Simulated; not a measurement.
# Zn2SeS: what symmetry allows forces and stress to be

```yaml
crystal:
  lattice:
    - [4.03763, 0.00512, 0.00000]
    - [0.00512, 4.03763, 0.00000]
    - [0.00000, 0.00000, 5.78624]
  atoms:
    - { symbol: Zn, position: [0.50000, 0.00000, 0.74770] }
    - { symbol: Zn, position: [0.00000, 0.50000, 0.25230] }
    - { symbol: Se, position: [0.00000, 0.00000, 0.50000] }
    - { symbol: S, position: [0.50000, 0.50000, 0.00000] }
```

Level of theory: DFT PBE, scalar-relativistic, plane waves, PAW.

Cutoff 420 eV; k points 8×8×6 on the computed 4-atom cell (Γ-centred); Gaussian smearing, width 0.02 eV; no spin polarisation.

This distorted cell has space group C222, with 4 operations.

Without a calculation: in which directions can each atom feel a force?

A force must be left unchanged by every operation that keeps its atom in place, so it lies in the space that those operations leave fixed. Atoms that the group maps onto each other feel forces of one size.
```
atom site symmetry operations at the site equivalent to atom allowed force (Cartesian)
 Zn1            ..2                       2                   1   along (0.00, 0.00, 1.00)
 Zn2            ..2                       2                   1   along (0.00, 0.00, 1.00)
 Se3            222                       4                   3                       none
  S4            222                       4                   4                       none
```

That leaves 1 independent force component of 12. A relaxation in this cell that keeps the symmetry moves the atoms in these directions alone.

And the stress tensor?

It must be invariant under the point group, which leaves 3 independent components: yz, xz vanish; xx = yy.

Do the computed values obey this?

Yes. Forces (eV/Å):
```
Zn1  0.000  0.000  0.671
Zn2  0.000  0.000 -0.671
Se3  0.000  0.000  0.000
S4   0.000  0.000  0.000
```

Stress (GPa, compression positive, xx yy zz yz xz xy): -3.62 -3.62 -4.29 0.00 0.00 -0.05. The program imposes the same operations on density, forces and stress, so this confirms the analysis and is no independent test of the calculation.

Run time: the PBE single point behind this (4 atoms in its input) took 11 s of wall time on one thread (processor not recorded). The program was a development build.
